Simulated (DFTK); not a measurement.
# TaSe2 (P-3m1) in DFTK: reference runs

How does TaSe2 come out in PBE? The cell is run as given.

Program: DFTK 0.8.2. These are calculated values, not measurements. Logs are shortened: lines on timing, memory, paths and dates and some standing lists are left out, and cuts for length are marked.

## Step 1: Starting point

The structure is trigonal, space group P-3m1 (No. 164). Conventional cell: a = 3.510 Å, b = 3.510 Å, c = 6.600 Å, α = 90.00°, β = 90.00°, γ = 120.00°. Ta (site symmetry -3m) is surrounded by 6 Se at 2.60 Å. Se (site symmetry 3m) has 3 Ta at 2.60 Å as nearest neighbours.

The cell is a database's computed one.

## Step 2: Single point, PBE

Contents of run.jl:

```julia
using DFTK
using PseudoPotentialData
using Unitful, UnitfulAtomic
using LinearAlgebra, Printf
include("save.jl")
disable_threading()

# lattice vectors are the columns
lattice = austrip(1u"Å") * [  3.5098476785  -1.7549238393            0.0;
                      0.0    3.039617253            0.0;
                      0.0            0.0     6.59959885]
symbols   = [:Ta, :Se, :Se]
positions = [[0.0, 0.0, 0.0],
             [0.3333333333, 0.6666666667, 0.24660727],
             [0.6666666667, 0.3333333333, 0.75339273]]
pseudopotentials = PseudoFamily("dojo.nc.sr.pbe.v0_4_1.standard.upf")
elements = Dict(s => ElementPsp(s, pseudopotentials) for s in unique(symbols))
atoms    = [elements[s] for s in symbols]

build_model(lattice, positions; symmetries=true) =
    model_DFT(lattice, atoms, positions;
              functionals=PBE(),
              temperature=austrip(0.05u"eV"),
              smearing=Smearing.FermiDirac(),
              symmetries)
Ecut  = 43.0  # hartree
kgrid = [9, 9, 4]
tol   = 1e-6
to_GPa = ustrip(uconvert(u"GPa", 1u"hartree/bohr^3"))

model = build_model(lattice, positions)
basis = PlaneWaveBasis(model; Ecut, kgrid)
display(basis)
scfres = self_consistent_field(basis;
                               tol,
                               nbandsalg=AdaptiveBands(model; n_bands_converge=28))
display(scfres.energies)
@printf "Fermi level: %.6f eV\n" ustrip(auconvert(u"eV", something(scfres.εF, NaN)))
forces = compute_forces_cart(scfres)
println("Forces (eV/Å)")
for (s, f) in zip(symbols, forces)
    @printf "%-3s %12.6f %12.6f %12.6f\n" s ustrip.(auconvert.(u"eV/Å", f))...
end
stress = compute_stresses_cart(scfres)
println("Stress (GPa)")
display(round.(stress * to_GPa; digits=4))
println("Levels at the first k-point (eV): ", round.(ustrip.(auconvert.(u"eV", scfres.eigenvalues[1][1:scfres.n_bands_converge])); digits=4))
save_scf!(scfres; forces, stress)
```

Potentials or basis: dojo.nc.sr.pbe.v0_4_1.standard.upf (PBE).

Launch:

```
$ julia --threads=1 run.jl  # save.jl only writes the numbers to a file and isn't shown; printed stress counts tension as positive; times include loading and compiling
```

Log:

```text
PlaneWaveBasis discretization:

    Ecut                 : 43.0 Ha
    fft_size             : (45, 45, 75), 151875 total points
    kgrid                : MonkhorstPack([9, 9, 4])
    num.   red. kpoints  : 324
    num. irred. kpoints  : 43

    Discretized Model(gga_x_pbe+gga_c_pbe, 3D):
        lattice (in Bohr)    : [6.63265   , -3.31633  , 0         ]
                               [0         , 5.74404   , 0         ]
                               [0         , 0         , 12.4714   ]
        unit cell volume     : 475.14 Bohr³

        atoms                : Se₂Ta
        pseudopot. family    : PseudoFamily("dojo.nc.sr.pbe.v0_4_1.standard.upf")

        num. electrons       : 45
        spin polarization    : none
        temperature          : 0.0018375 Ha
        smearing             : DFTK.Smearing.FermiDirac()

        terms                : Kinetic()
                               AtomicLocal()
                               AtomicNonlocal()
                               Ewald(nothing)
                               PspCorrection()
                               Hartree()
                               Xc(gga_x_pbe, gga_c_pbe)
                               Entropy()
n     Energy            log10(ΔE)   log10(Δρ)   Diag   Δtime
---   ---------------   ---------   ---------   ----   ------
  1   -307.6450203902                   -0.91    5.3    38.0s
  2   -307.6588433395       -1.86       -1.27    1.1    15.0s
  3   -307.6626106141       -2.42       -1.74    3.1    22.1s
  4   -307.6627447614       -3.87       -2.34    1.0    15.1s
  5   -307.6627701555       -4.60       -2.81    2.9    21.4s
  6   -307.6627713441       -5.92       -3.33    1.8    16.5s
  7   -307.6627715373       -6.71       -3.89    2.8    19.1s
  8   -307.6627715536       -7.79       -4.52    2.1    18.7s
  9   -307.6627715546       -9.01       -4.98    3.1    21.0s
 10   -307.6627715546      -10.50       -5.77    2.0    15.8s
 11   -307.6627715546      -11.36       -6.26    3.3    21.6s
Energy breakdown (in Ha):
    Kinetic             173.8988924
    AtomicLocal         -247.6666063
    AtomicNonlocal      -101.5421682
    Ewald               -166.0513341
    PspCorrection       7.6480159
    Hartree             89.2799856
    Xc                  -63.2289319
    Entropy             -0.0006249

    total               -307.662771554628
Fermi level: 6.435836 eV
Forces (eV/Å)
Ta     -0.000000    -0.000000    -0.000000
Se      0.000002    -0.000001     0.310805
Se     -0.000002     0.000001    -0.310805
Stress (GPa)
3×3 StaticArraysCore.SMatrix{3, 3, Float64, 9} with indices SOneTo(3)×SOneTo(3):
 -0.6693  -0.0      0.0
  0.0     -0.6693   0.0
 -0.0      0.0     -2.6723
Levels at the first k-point (eV): [-62.4568, -41.4327, -41.4327, -41.4323, -41.4323, -41.4195, -41.4195, -41.4192, -41.4192, -41.4116, -41.4113, -28.8793, -28.8793, -28.8501, -8.2319, -6.8715, 0.1002, 3.204, 3.204, 5.1154, 6.2883, 6.2883, 6.3954, 6.5897, 6.5897, 10.3075, 10.3075, 10.6587]
```

Run time: 7.2 min. Hardware: 1 thread of Intel Xeon Platinum 8488C (Sapphire Rapids), shared host; peak memory 2.8 GiB.

Results:

* Free energy: -8371.9305 eV
* Pressure: 1.3 GPa
* Largest force: 0.311 eV/Å
* Band gap on the k mesh: none (metal or under the smearing width)

Forces on the atoms (eV/Å):
```
Ta   0.000  0.000  0.000
Se   0.000  0.000  0.311
Se   0.000  0.000 -0.311
```

Caveat: this functional lacks dispersion, which binds the layers, so the pressure and a relaxed spacing across them are unreliable.
